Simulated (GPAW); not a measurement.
Runs of GPAW 26.7.0 on GaP. Symmetry: F-43m, No. 216, cubic system. The conventional cell has a = 5.451 Å, b = 5.451 Å, c = 5.451 Å, α = 90.00°, β = 90.00°, γ = 90.00°. Ga (site symmetry -43m) is surrounded by 4 P at 2.36 Å. Around P (site symmetry -43m) lie 4 Ga at 2.36 Å. 

```tsv
task	level	potentials or basis	cell	k mesh	cutoff (eV)	smearing	maxiter	convergence	optimizer	fmax	max steps	mesh quality	gap on the mesh (eV)	pressure (GPa)	relaxed volume (Å³/atom)
single point	LDA	the program's PAW data sets (release 1.2.1) made for this functional, pw	as given	7 × 7 × 7	450	fermi-dirac 0.05 eV	120	default	-	-	-	not flagged	(b)	(a)	-
relaxation of cell and atoms	PBEsol+D4	PAW data sets generated in the run's folder for this functional, pw	relaxed	8 × 8 × 8	600	fermi-dirac 0.05 eV	150	density=1e-05 forces=0.0001	BFGS	0.02 eV/Å	60	not flagged	1.53	-0.1	20.23
relaxation of cell and atoms	PBEsol+D3	PAW data sets generated in the run's folder for this functional, pw	relaxed	8 × 8 × 8	600	fermi-dirac 0.05 eV	150	density=1e-05 forces=0.0001	BFGS	0.02 eV/Å	60	not flagged	1.53	0.2	-
relaxation of the atoms	PBE	GPAW PAW data sets (gpaw-data 1.2.1), pw	atoms relaxed from: strain = 0.04	8 × 8 × 8	600	fermi-dirac 0.05 eV	150	density=1e-05 forces=0.0001	BFGS	0.02 eV/Å	60	not flagged	(c)	-	-
relaxation of cell and atoms	PBEsol+D3(BJ)+ATM	PAW data sets generated in the run's folder for this functional, pw	relaxed	8 × 8 × 8	600	fermi-dirac 0.05 eV	150	density=1e-05 forces=0.0001	BFGS	0.02 eV/Å	60	not flagged	1.52	0.0	20.15
relaxation of cell and atoms	PBEsol	PAW data sets generated in the run's folder for this functional, pw	relaxed	8 × 8 × 8	600	fermi-dirac 0.05 eV	150	density=1e-05 forces=0.0001	BFGS	0.02 eV/Å	60	not flagged	1.56	0.0	20.58
```

Alike in all rows: no spin polarisation.

Fill in the values left out.

(a) -0.7; (b) 1.46; (c) 1.48.

Caveats: the data sets keep Ga 3d, Li 1s and Be 1s frozen, and some such compounds lay over 1.5 % in volume off other programs; the real-space grid changes only in steps as the cell moves (some runs); the relaxation stopped at its first step, so nothing moved (some runs); the cutoff is short for stress and forces, so pressures can be off by a GPa or more (some runs); an odd mesh through Γ misses points on the zone boundary, where band edges often lie (some runs); the density grid can change from cell to cell, which puts small steps into energies and stress (some runs).

A k mesh can miss the band edges, and the runs leave out spin-orbit coupling on Ga.

Timing: 6 timed runs behind this (inputs of 2 atoms) took 3.1 to 22 s of wall time each (median 16 s), on one thread of various Arm Neoverse and Intel Xeon processors. For example: LDA single point, 3.1 s; PBEsol+D3 cell relaxation, 7.7 s; PBE relaxation, 15 s; PBEsol cell relaxation, 17 s; PBEsol+D4 cell relaxation, 22 s. The times give a sense of scale, and aren't a controlled comparison. The hosts were shared with other jobs, which can slow a run.
